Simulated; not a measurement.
Crystal: TaC.

```
Ta C
1.0
     0.00000    2.22300    2.22300
     2.22300    0.00000    2.22300
     2.22300    2.22300    0.00000
Ta C
1 1
Direct
  0.00000 0.00000 0.00000
  0.50000 0.50000 0.50000
```

* Program: an electronic-structure code
* Task: relaxation of cell and atoms
* Functional: PBE
* Potentials or basis: all-electron LAPW, scalar-relativistic
* Basis error allowed: 0.001 eV/atom
* k mesh: 10 × 10 × 10
* Occupations: fermi-dirac, width 0.05 eV
* Spin: no spin polarisation

At the start: volume 10.99 Å³/atom.

**Question.** How do energy, volume and symmetry change on relaxing?

**Answer.** Over 5 steps the energy falls by 4.3 meV/atom and the volume is 11.20 Å³/atom (+2.0 %); space group Fm-3m (No. 225, to 0.05 Å).

Step by step:
| step | energy change (eV) | largest force (eV/Å) | volume (Å³) |
| --- | --- | --- | --- |
| 1 | 0.0000 | 0.0000 | 21.97 |
| 2 | -0.0063 | 0.0000 | 22.64 |
| 3 | -0.0087 | 0.0000 | 22.41 |
| 4 | -0.0087 | 0.0000 | 22.40 |
| 5 | -0.0087 | 0.0000 | 22.40 |

Final structure:
```yaml
crystal:
  lattice:
    - [0.00000, 2.23750, 2.23750]
    - [2.23750, 0.00000, 2.23750]
    - [2.23750, 2.23750, 0.00000]
  atoms:
    - { symbol: Ta, position: [0.00000, 0.00000, 0.00000] }
    - { symbol: C, position: [0.50000, 0.50000, 0.50000] }
```

The PBE cell relaxation behind this (2 atoms in its input) needed 33 s of wall time on one thread of Arm Neoverse V1, with a peak memory of 0.34 GiB. Command: `dft run input.yaml --threads 1 --pin off --max-ram 3072MiB --backend cpu --events-out ev --progress --plain --runs-dir out`. The host was shared, so the time is rough. The program was a development build.
